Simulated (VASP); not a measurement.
# NdCd under changes of volume

One of the cells (28.982 Å³/atom); the others are scaled copies at fixed shape and fractional positions:

```
Nd Cd
1.0
     3.87007    0.00000    0.00000
     0.00000    3.87007    0.00000
     0.00000    0.00000    3.87007
Nd Cd
1 1
Cartesian
  1.9350 1.9350 1.9350
  0.0000 0.0000 0.0000
```

The cell comes from a database or a generator and needn't be the stable form of this composition.

- Program: VASP 6.6.1
- Functional: PBE
- Potentials or basis: VASP PAW PBE potentials, release 64 (Nd, Cd)
- Cutoff: 520 eV
- k mesh: 7 × 7 × 7
- Occupations: fermi-dirac, width 0.05 eV
- Spin: collinear spin, ferromagnetic start
- Starting moments: [3.0, 0.0] μB

```csv
volume (Å³/atom),energy over the lowest point (meV/atom),pressure (GPa),moment (μB per cell)
26.709,50.10,5.3,3.78
27.277,?,?,?
27.845,20.16,3.1,3.77
28.982,4.30,1.3,3.76
29.550,0.85,0.5,3.76
30.118,0.00,-0.2,3.77
```

**Question.** What does the run at 27.277 Å³/atom give?

**Answer.** Energy over the lowest point 33.19 meV/atom; pressure 4.1 GPa; moment 3.77 μB per cell.

Worked out: A Birch-Murnaghan fit of order 3 (a polynomial in V^(-2/3)) to the other rows has its minimum at 30.03 Å³/atom with B0 = V·E''(V) = 36 GPa and B' = 4.2. It gives 33.19 meV/atom at 27.277 Å³/atom, against the run's 33.19, and -dE/dV = 4.2 GPa, against 4.1. A parabola through the other rows of the moment, of slope -0.0132 μB per Å³/atom there, gives 3.77 μB, against the run's 3.77.

Energies are extrapolated to zero smearing.

Caveats: the magnetic or orbital state may not be the lowest; without U or exact exchange the f levels are misplaced, which can close gaps and shift moments and volumes.

Cost: 6 timed runs behind this (PBE equation of state; inputs of 2 atoms) took 54 to 75 s of wall time each (median 64 s), on one MPI rank of Intel Xeon Platinum 8488C (Sapphire Rapids). Launch command: `mpirun -np 1 vasp_std > vasp.out`. The hosts were shared, so the times are rough.
